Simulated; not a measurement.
Space group Pm-3m (No. 221). a = 4.002 Å, b = 4.002 Å, c = 4.002 Å, α = 90.00°, β = 90.00°, γ = 90.00°
```
atom site symmetry x y z
  Sn    1a m-3m  0.0000  0.0000  0.0000
  Pd    3c    4/mm.m  0.5000  0.5000  0.0000
```

Equation of state of this SnPd₃ structure (not necessarily the ground state), with shape and atoms relaxed at each volume where symmetry leaves them free. It has no gap at any of these volumes. The calculation used DFT r2SCAN, scalar-relativistic, plane waves, PAW.

Settings: cutoff 500 eV, Γ-centred mesh 10×10×10 on the computed 4-atom cell, Gaussian smearing of 0.10 eV; no spin polarisation.

```json
{"V (Å³/atom)": "15.057", "E − E(largest V) (meV/atom)": "7.94", "P (GPa)": "12.19"}
{"V (Å³/atom)": "15.538", "E − E(largest V) (meV/atom)": "-18.30", "P (GPa)": "5.52"}
{"V (Å³/atom)": "16.018", "E − E(largest V) (meV/atom)": "-26.34", "P (GPa)": "0.02"}
{"V (Å³/atom)": "16.499", "E − E(largest V) (meV/atom)": "-19.35", "P (GPa)": "-4.52"}
{"V (Å³/atom)": "16.979", "E − E(largest V) (meV/atom)": "0.00", "P (GPa)": "-8.25"}
```

Question: Fit a third-order Birch–Murnaghan equation to E(V).

Answer: V0 = 16.02 Å³/atom, B0 = 166 GPa, B0' = 5.4.

Wall times with 4 atoms in the input, where recorded: r2SCAN single point (4 runs), 15 to 16 s each; r2SCAN cell relaxation, 83 s. They ran on one thread (processor not recorded). Each time covers all that its run computed. The program was a development build.
